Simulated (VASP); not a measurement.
# Optical spectrum of independent particles by functional: assorted systems

VASP 6.6.1; each system has one starting cell and one k mesh. ENCUT: 230 to 460 eV.

LDA runs on LDA potentials, the others on PBE ones.

ε at zero frequency, electronic:

| System | Space group | k mesh | LDA | PBE | PBEsol | r2SCAN |
|---|---|---|---|---|---|---|
| C | Fd-3m | 8 × 8 × 8 | 6.03 | 6.00 | 6.09 | 5.78 |
| Si | Fd-3m | 8 × 8 × 8 | 15.46 | ? | 15.35 | 12.67 |
| Mg₂Ge | Fm-3m | 10 × 10 × 10 | 19.84 | 18.72 | 19.09 | 13.93 |
| CsSnBr₃ | Pm-3m | 8 × 8 × 8 | 11.12 | 9.20 | 10.92 | 7.08 |
| CsPbBr₃ | Pm-3m | 8 × 8 × 8 | 5.51 | 5.09 | 5.32 | 4.40 |
| Mg₃Sb₂ | P-3m1 | 8 × 8 × 6 | 16.58 | 15.90 | 16.09 | 11.83 |
| MoTe₂ | P6_3/mmc | 8 × 8 × 2 | 19.00 | 18.67 | 18.89 | 16.81 |

What does PBE give for Si (Fd-3m)?

Answer: 14.64.

Direct gap on the mesh (eV):

| System | Space group | k mesh | LDA | PBE | PBEsol | r2SCAN |
|---|---|---|---|---|---|---|
| C | Fd-3m | 8 × 8 × 8 | 5.55 | 5.59 | 5.54 | 5.84 |
| Si | Fd-3m | 8 × 8 × 8 | 2.52 | 2.56 | 2.52 | 2.76 |
| Mg₂Ge | Fm-3m | 10 × 10 × 10 | 0.94 | 1.06 | 1.00 | 1.62 |
| CsSnBr₃ | Pm-3m | 8 × 8 × 8 | 0.42 | 0.50 | 0.42 | 0.68 |
| CsPbBr₃ | Pm-3m | 8 × 8 × 8 | 1.36 | 1.53 | 1.43 | 1.90 |
| Mg₃Sb₂ | P-3m1 | 8 × 8 × 6 | 1.05 | 1.17 | 1.12 | 1.80 |
| MoTe₂ | P6_3/mmc | 8 × 8 × 2 | 1.20 | 1.21 | 1.21 | 1.30 |

LDA below PBE for every system; PBEsol below PBE for every system; r2SCAN above PBE for every system.

Limits: The pull between electron and hole is left out; the onset follows the functional's gap, which semilocal functionals make too small; spin-orbit coupling is left out, which matters most with heavy elements; ε is a mean over the tensor's diagonal, which can differ by direction outside cubic crystals; the meshes are coarse for spectra: peaks stand apart that denser ones merge, and ε at zero frequency can come out too high, most of all with small gaps.

## Input for C under PBE

INCAR:
```
SYSTEM = C
  PREC = Accurate
  ENCUT = 460
  ISMEAR = 0
  SIGMA = 0.02
  EDIFF = 1E-7
  LASPH = .TRUE.
  KPAR = 4
  LWAVE = .TRUE.
  LCHARG = .FALSE.
  LOPTICS = .TRUE.
  ALGO = Normal
  NBANDS = 20
  NEDOS = 2000
  CSHIFT = 0.1
  GGA = PE
```

KPOINTS:
```
k-points
0
Gamma
  8 8 8
```

POSCAR:
```
C
1.0
    0.0000000000      1.7833700000      1.7833700000
    1.7833700000      0.0000000000      1.7833700000
    1.7833700000      1.7833700000      0.0000000000
C
2
Direct
    0.7500000000      0.7500000000      0.7500000000
    0.5000000000      0.5000000000      0.5000000000
```

Commands:
```
cat potpaw_PBE.64/C/POTCAR > POTCAR
mpirun -np 4 vasp_std > vasp.out
```

Timing: 28 timed runs behind this (inputs of 2 to 6 atoms) took 2.3 s to 3.2 min of wall time each (median 18 s), on 4 MPI ranks of AMD EPYC 9R45 (Zen 5) or Intel Xeon 6975P-C (Granite Rapids). The hosts were shared with other jobs, which can slow a run.
